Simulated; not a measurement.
Geometry optimisation: input, command and trajectory.

```yaml
crystal:
  lattice:
    - [6.5172672053, 0.3733962358, -0.378698515]
    - [0.3481788124, 5.6293653355, -0.3045642098]
    - [-0.3381915265, -0.3632865419, 6.8716205967]
  atoms:
    - { symbol: Si, position: [0.8061836848, 0.8441064031, 0.6763396469] }
    - { symbol: Si, position: [0.5335980917, 0.8102392091, 0.2807118401] }
    - { symbol: Si, position: [0.9059862241, 0.3480986645, 0.2945268107] }
    - { symbol: S, position: [0.2524509587, 0.8739374423, 0.0855530957] }
    - { symbol: S, position: [0.1621481039, 0.2403733538, 0.1123848015] }
    - { symbol: S, position: [0.6991447742, 0.5462658954, 0.0888404341] }
    - { symbol: S, position: [0.0264252513, 0.5385717942, 0.5526408218] }
    - { symbol: S, position: [0.7140853789, 0.1055533009, 0.4074947733] }
    - { symbol: S, position: [0.4943635733, 0.7252374342, 0.5621854803] }
  symmetry: { detect: false }
basis:
  ecutwfc: 420
kpoints:
  mp_grid: { grid: [3, 3, 3] }
hamiltonian:
  xc: pbe
scf:
  occupations: { method: gaussian, width: 0.1 }
  lower_state_search: "off"
output:
  forces: true
  stress: true
  eigenvalues: true
relax:
  adjacent_minimum: "off"
  f_tol: 0.04
  max_steps: 25
  cell: { stress_tol: 0.3 }
```

```bash
dft run input.yaml --threads 2 --pin off --max-ram 4096MiB --backend cpu --events-out ev --progress --plain --runs-dir out
```

Computed with an electronic-structure code, DFT PBE, scalar-relativistic, plane waves, PAW.

Of 9 frames 9 are shown, positions in Å and forces in eV/Å; the SCF threshold varies from step to step. Steps run on the plane waves of an earlier cell, with a Pulay correction in the pressure. The basis is chosen afresh for the last frame, the zero of the energies, and can be on the way; energy and pressure step there, also at an unchanged geometry. The mark taken_back stands on steps that the optimiser undid.

```xyz
9
Lattice="6.5173 0.3734 -0.3787 0.3482 5.6294 -0.3046 -0.3382 -0.3633 6.8716" Properties=species:S:1:pos:R:3:forces:R:3 pbc="T T T" step=1 free_energy_over_end_meV_per_atom=2.17 pressure_GPa=0.16
Si    5.3193    4.8071    4.0852    0.0340    0.0060    0.0200
Si    3.6648    4.6584    1.4801    0.0280    0.0370    0.0240
Si    5.9261    2.1909    1.5748    0.0130   -0.0190   -0.0010
S     1.9206    4.9829    0.2261    0.0170    0.0400   -0.0280
S     1.1024    1.3729    0.6377   -0.0690   -0.0580    0.0240
S     4.7167    3.3039    0.1793   -0.0020   -0.0050   -0.0270
S     0.1728    2.8409    3.6235    0.0010   -0.0140    0.0110
S     4.5528    0.7128    2.4976    0.0080   -0.0010   -0.0370
S     3.2843    4.0630    3.4550   -0.0290    0.0150    0.0150
9
Lattice="6.5163 0.3961 -0.3803 0.3649 5.6696 -0.3151 -0.3372 -0.3769 6.9258" Properties=species:S:1:pos:R:3:forces:R:3 pbc="T T T" step=2 free_energy_over_end_meV_per_atom=1.32 pressure_GPa=0.07
Si    5.3385    4.8555    4.0932    0.0320   -0.0140    0.0180
Si    3.6864    4.7081    1.4897   -0.0070    0.0100   -0.0080
Si    5.9220    2.2146    1.5934    0.0110   -0.0200   -0.0160
S     1.9469    5.0239    0.2256    0.0260    0.0190    0.0030
S     1.0899    1.3657    0.6529   -0.0380   -0.0100   -0.0100
S     4.7259    3.3384    0.1930    0.0030   -0.0060    0.0090
S     0.1761    2.8476    3.6387    0.0050   -0.0110    0.0150
S     4.5583    0.7241    2.5119   -0.0020    0.0150   -0.0160
S     3.2986    4.1200    3.4660   -0.0300    0.0160    0.0040
9
Lattice="6.4827 0.4429 -0.3820 0.3980 5.7415 -0.3391 -0.3303 -0.4059 7.0612" Properties=species:S:1:pos:R:3:forces:R:3 pbc="T T T" step=3 free_energy_over_end_meV_per_atom=0.73 pressure_GPa=-0.03
Si    5.3570    4.9173    4.1159    0.0250   -0.0110    0.0570
Si    3.7013    4.8071    1.5191   -0.0100   -0.0300   -0.0690
Si    5.9010    2.2424    1.6436   -0.0140    0.0680   -0.0430
S     1.9950    5.1254    0.2115    0.0620   -0.0600    0.0370
S     1.0652    1.3805    0.6538   -0.0360   -0.0110    0.0020
S     4.7234    3.3960    0.2509   -0.0230    0.0360    0.0190
S     0.2025    2.8230    3.6905   -0.0640    0.0230    0.0180
S     4.5423    0.7489    2.5675    0.0480    0.0130   -0.0290
S     3.2886    4.2449    3.4980    0.0120   -0.0280    0.0080
9
Lattice="6.4511 0.4595 -0.3817 0.4094 5.7605 -0.3441 -0.3245 -0.4100 7.1400" Properties=species:S:1:pos:R:3:forces:R:3 pbc="T T T" step=4 free_energy_over_end_meV_per_atom=1.02 pressure_GPa=-0.07 taken_back
Si    5.3463    4.9557    4.1767   -0.0240   -0.0930   -0.1400
Si    3.7062    4.8392    1.5469    0.0210    0.0410   -0.0150
Si    5.8745    2.2719    1.6572   -0.0300   -0.0230    0.0140
S     2.0140    5.1329    0.2216    0.0070   -0.0120    0.0900
S     1.0447    1.3620    0.6476   -0.0270    0.0750    0.0060
S     4.7069    3.4309    0.2644    0.0290   -0.0390    0.0390
S     0.1761    2.8174    3.7321    0.1130    0.0320    0.0270
S     4.5509    0.7551    2.5955   -0.0380    0.0080   -0.0410
S     3.2863    4.2806    3.5262   -0.0500    0.0110    0.0210
9
Lattice="6.4796 0.4419 -0.3721 0.3966 5.7424 -0.3369 -0.3181 -0.4023 7.0925" Properties=species:S:1:pos:R:3:forces:R:3 pbc="T T T" step=5 free_energy_over_end_meV_per_atom=0.39 pressure_GPa=-0.05
Si    5.3629    4.9191    4.1432    0.0020   -0.0120    0.0230
Si    3.7064    4.8117    1.5393   -0.0030   -0.0100    0.0240
Si    5.8999    2.2500    1.6562    0.0040    0.0410    0.0050
S     1.9943    5.1178    0.2409    0.0220   -0.0290    0.0130
S     1.0560    1.3726    0.6498   -0.0180   -0.0100   -0.0010
S     4.7237    3.4041    0.2662   -0.0160    0.0210   -0.0010
S     0.2004    2.8252    3.7025   -0.0250   -0.0010   -0.0110
S     4.5531    0.7503    2.5833    0.0150    0.0040   -0.0170
S     3.2957    4.2458    3.5213    0.0180   -0.0040   -0.0350
9
Lattice="6.4685 0.4448 -0.3580 0.3980 5.7440 -0.3346 -0.3002 -0.3982 7.1398" Properties=species:S:1:pos:R:3:forces:R:3 pbc="T T T" step=6 free_energy_over_end_meV_per_atom=0.21 pressure_GPa=-0.02
Si    5.3688    4.9219    4.1791   -0.0110   -0.0020   -0.0010
Si    3.7111    4.8228    1.5720    0.0040    0.0120    0.0440
Si    5.8943    2.2637    1.6778    0.0200    0.0010    0.0110
S     1.9941    5.1087    0.2798   -0.0150    0.0180   -0.0010
S     1.0443    1.3623    0.6456   -0.0070   -0.0130    0.0000
S     4.7202    3.4194    0.2904    0.0030   -0.0030   -0.0010
S     0.2062    2.8250    3.7176    0.0150   -0.0130   -0.0250
S     4.5611    0.7569    2.6092   -0.0200   -0.0050    0.0020
S     3.3026    4.2502    3.5524    0.0110    0.0050   -0.0290
9
Lattice="6.4721 0.4445 -0.3370 0.3981 5.7341 -0.3236 -0.2796 -0.3860 7.1285" Properties=species:S:1:pos:R:3:forces:R:3 pbc="T T T" step=7 free_energy_over_end_meV_per_atom=0.29 pressure_GPa=0.04 taken_back
Si    5.3940    4.9125    4.2027   -0.0100   -0.0480   -0.0290
Si    3.7276    4.8367    1.5959   -0.0200   -0.0690    0.0660
Si    5.8990    2.2652    1.6938    0.0010    0.0080   -0.0120
S     1.9948    5.0844    0.3187   -0.0260    0.0240   -0.0300
S     1.0109    1.3381    0.6123   -0.0060   -0.0160    0.0120
S     4.7402    3.4401    0.3083   -0.0080   -0.0080   -0.0100
S     0.2376    2.8270    3.6934   -0.0040    0.0270    0.0380
S     4.5471    0.7798    2.6455    0.0730    0.0820   -0.0470
S     3.3317    4.2333    3.5708    0.0010   -0.0010    0.0120
9
Lattice="6.4681 0.4444 -0.3441 0.3975 5.7412 -0.3282 -0.2853 -0.3905 7.1509" Properties=species:S:1:pos:R:3:forces:R:3 pbc="T T T" step=8 free_energy_over_end_meV_per_atom=0.12 pressure_GPa=0.01
Si    5.3805    4.9167    4.1990   -0.0030   -0.0040   -0.0040
Si    3.7180    4.8313    1.5964    0.0020   -0.0040    0.0210
Si    5.8978    2.2683    1.6929    0.0030   -0.0080   -0.0030
S     1.9945    5.0997    0.3083   -0.0190    0.0130   -0.0070
S     1.0279    1.3511    0.6315    0.0010   -0.0050   -0.0010
S     4.7271    3.4319    0.3093    0.0020   -0.0050   -0.0030
S     0.2235    2.8269    3.7122    0.0050    0.0020   -0.0010
S     4.5587    0.7691    2.6317    0.0010    0.0080    0.0030
S     3.3155    4.2432    3.5726    0.0060    0.0030   -0.0050
9
Lattice="6.4681 0.4444 -0.3441 0.3975 5.7412 -0.3282 -0.2853 -0.3905 7.1509" Properties=species:S:1:pos:R:3:forces:R:3 pbc="T T T" step=9 free_energy_over_end_meV_per_atom=0.00 pressure_GPa=0.02
Si    5.3805    4.9167    4.1990   -0.0030   -0.0040   -0.0040
Si    3.7180    4.8313    1.5964    0.0020   -0.0040    0.0210
Si    5.8978    2.2683    1.6929    0.0030   -0.0080   -0.0030
S     1.9945    5.0997    0.3083   -0.0190    0.0140   -0.0070
S     1.0279    1.3511    0.6315    0.0010   -0.0050   -0.0010
S     4.7271    3.4319    0.3093    0.0020   -0.0050   -0.0030
S     0.2235    2.8269    3.7122    0.0050    0.0020   -0.0010
S     4.5587    0.7691    2.6317    0.0010    0.0080    0.0030
S     3.3155    4.2432    3.5726    0.0060    0.0030   -0.0050
```

It took 40 s on 2 threads of Intel(R) Xeon(R) Platinum 8488C (Sapphire Rapids) (shared host), peak memory 0.62 GiB.

The k mesh is coarse.